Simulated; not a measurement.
# ZnSe (F-43m): phonon calculation by finite displacements, by script

How does ZnSe (F-43m) vibrate, and is it dynamically stable? A script is to give a phonon calculation by finite displacements; the system is ZnSe (F-43m).

Computed with an electronic-structure code, driven from Python. Level of theory: DFT PBE+D3(BJ) with three-body term, plane waves, PAW.

**The experiment to reproduce.**

“Alloy Disordering Effects on the Thermal Conductivity and Energy Gap Temperature Dependence of Cd1−xZnxSe Ternary Crystals Grown by the Bridgman Method”, 2023, pmc:10253836 reports, for a bulk crystal of ZnSe at 300 K: band gap 2.695 ± 0.003 eV (an exciton energy, a little under the gap).

The runs below are set against these values where they give the same quantity.

## (1) The system

It takes space group F-43m (No. 216, cubic). Conventional cell: a = 5.668 Å, b = 5.668 Å, c = 5.668 Å, α = 90.00°, β = 90.00°, γ = 90.00°. Zn (site symmetry -43m) is surrounded by 4 Se at 2.45 Å. Se (site symmetry -43m) has 4 Zn at 2.45 Å as nearest neighbours.

No structure file is read: the coordinates are typed or built in the script.

## (2) The code

The input, znse.py:

```python
from pathlib import Path

import dft as az
import numpy as np

params = {
    "dispersion": "d3bjatm",
    "cutoff": 470,
    "smearing": "Fixed",
    "mixing_beta": 0.1,
    "tolerance": 1e-05,
    "kgrid": (6, 6, 6),
}

znse = (
    az.Lattice.of([0.0, 2.8338, 2.8338], [2.8338, 0.0, 2.8338], [2.8338, 2.8338, 0.0])
    .atom("Zn", [0.0, 0.0, 0.0])
    .atom("Se", [0.25, 0.25, 0.25])
)

model = (
    znse.calculation()
    .functional(az.Functional.PBE, dispersion=params["dispersion"])
    .basis(params["cutoff"], density_ratio=8)
    .accuracy("medium")
    .occupations(params["smearing"])
    .mixing("anderson", beta=params["mixing_beta"])
    .scf(tolerance=params["tolerance"])
    .kpoints(*params["kgrid"])
    .phonons("fd", supercell=2, temperatures=(0, 500, 50))
)
res = model.run(threads=1, pin="off", runs_dir="out")
folder = Path(res.output_folder) / "results"
ph = res.phonons

for mode, w in enumerate(ph.gamma_omega_inv_cm, start=1):
    print(f"Gamma mode {mode:2d}: {w:8.1f} 1/cm  {w / 33.35641:7.3f} THz")
print(f"{ph.n_members} displaced supercells, sum-rule residual {ph.asr_residual_pre_ev_ang2:.1e} eV/A^2")
sums = ph.harmonic_sums
print(f"zero-point energy {1000 * sums.zero_point_energy_ev:.2f} meV per cell")
t, f_vib = np.asarray(sums.temperatures_k), np.asarray(sums.vibrational_free_energy_ev)
for temperature, value in zip(t, f_vib):
    print(f"T = {temperature:6.0f} K   F_vib = {1000 * value:9.2f} meV per cell")
```

## (3) What the engine is handed

The package turns the script's settings into the engine's input:

```yaml
crystal:
  lattice:
    - [0.0, 2.8338, 2.8338]
    - [2.8338, 0.0, 2.8338]
    - [2.8338, 2.8338, 0.0]
  atoms:
    - { symbol: Zn, position: [0.0, 0.0, 0.0] }
    - { symbol: Se, position: [0.25, 0.25, 0.25] }
accuracy: medium
basis:
  ecutwfc: 470.0
  ecutrho_ratio: 8
kpoints:
  mp_grid:
    grid: [6, 6, 6]
hamiltonian:
  xc: pbe
  dispersion: d3bjatm
scf:
  convergence:
    dr2_threshold: 1.0e-05
  mixing:
    algorithm: anderson
    beta: 0.1
  occupations:
    method: fixed
phonons:
  method: fd
  supercell: [2, 2, 2]
  temperatures:
    t_min: 0.0
    t_max: 500.0
    t_step: 50.0
```

## (4) The run

Launch:

```sh
> python znse.py
```

Standard output:

```text
Gamma mode  1:      0.0 1/cm    0.000 THz
Gamma mode  2:      0.0 1/cm    0.000 THz
Gamma mode  3:      0.0 1/cm    0.000 THz
Gamma mode  4:    206.1 1/cm    6.179 THz
Gamma mode  5:    206.1 1/cm    6.179 THz
Gamma mode  6:    206.1 1/cm    6.179 THz
2 displaced supercells, sum-rule residual 2.9e-04 eV/A^2
zero-point energy 56.41 meV per cell
T =      0 K   F_vib =     56.41 meV per cell
T =     50 K   F_vib =     54.54 meV per cell
T =    100 K   F_vib =     44.61 meV per cell
T =    150 K   F_vib =     26.14 meV per cell
T =    200 K   F_vib =      0.56 meV per cell
T =    250 K   F_vib =    -30.82 meV per cell
T =    300 K   F_vib =    -67.03 meV per cell
T =    350 K   F_vib =   -107.34 meV per cell
T =    400 K   F_vib =   -151.21 meV per cell
T =    450 K   F_vib =   -198.24 meV per cell
T =    500 K   F_vib =   -248.07 meV per cell
```

Run time: 3 min. Hardware: 1 thread of Arm Neoverse V2, shared host; peak memory 1.3 GiB.

Lines on the test bed's own set-up are left out of the output.

## (5) The run's own record

From the engine's report, whether the script printed it or not:

```csv
item,value
SCF cycles in all,30
k-points solved,4
plane waves,8393
bands,135
valence electrons,224
free energy (eV),-70321.02443
Fermi level (eV),6.781
"lowest empty less highest filled level on the mesh, by band count (eV)",1.287
```

## (6) Phonon frequencies

Frequencies in cm⁻¹ (negative: imaginary):

| q | frequencies |
| --- | --- |
| 0.000 0.000 0.000 | 0 0 0 206 206 206 |

## (7) Results

| quantity | value |
| --- | --- |
| free energy | -70321.0244 eV (of the supercell) |
| gap on the mesh | 1.29 eV |
| largest force | 0.000 eV/Å |
| zero-point energy of the lattice | 56.41 meV per cell |
| highest frequency | 206 cm⁻¹ |
| imaginary modes at these points | none |

**Reading.** The long-range field of a polar crystal is left out, so longitudinal optical modes near Γ lie too low. All modes computed here are real. Only Γ is listed, so instabilities elsewhere in the zone are not shown. The highest lies at 206 cm⁻¹ (6.2 THz). On the mesh the gap is 1.29 eV; the true edges may lie between its points. A measured gap of ZnSe is 2.695 eV (an exciton energy, a little under the gap; 300 K; “Alloy Disordering Effects on the Thermal Conductivity and Energy Gap Temperature Dependence of Cd1−xZnxSe Ternary Crystals Grown by the Bridgman Method”, 2023, pmc:10253836); the calculated 1.29 eV misses it by -52.2 %. So large a miss can be the level of theory's own, or it may mean another phase, state or a wrong row. Semilocal functionals underestimate gaps, which is the main cause of such a shortfall; excitons and temperature, left out, lower measured gaps and so can't explain it. All forces vanish by symmetry. Reading the output:
- The cell isn't relaxed first, so the values belong to this volume.
- Energy and stress may still move on a finer k-point mesh.
- A negative frequency stands for an imaginary mode.
- No non-analytic term is added, so at the zone centre the longitudinal optical modes of a polar crystal aren't split off.
- The structure is taken as given and the supercell is small; imaginary modes can come from an unrelaxed or unstable start.
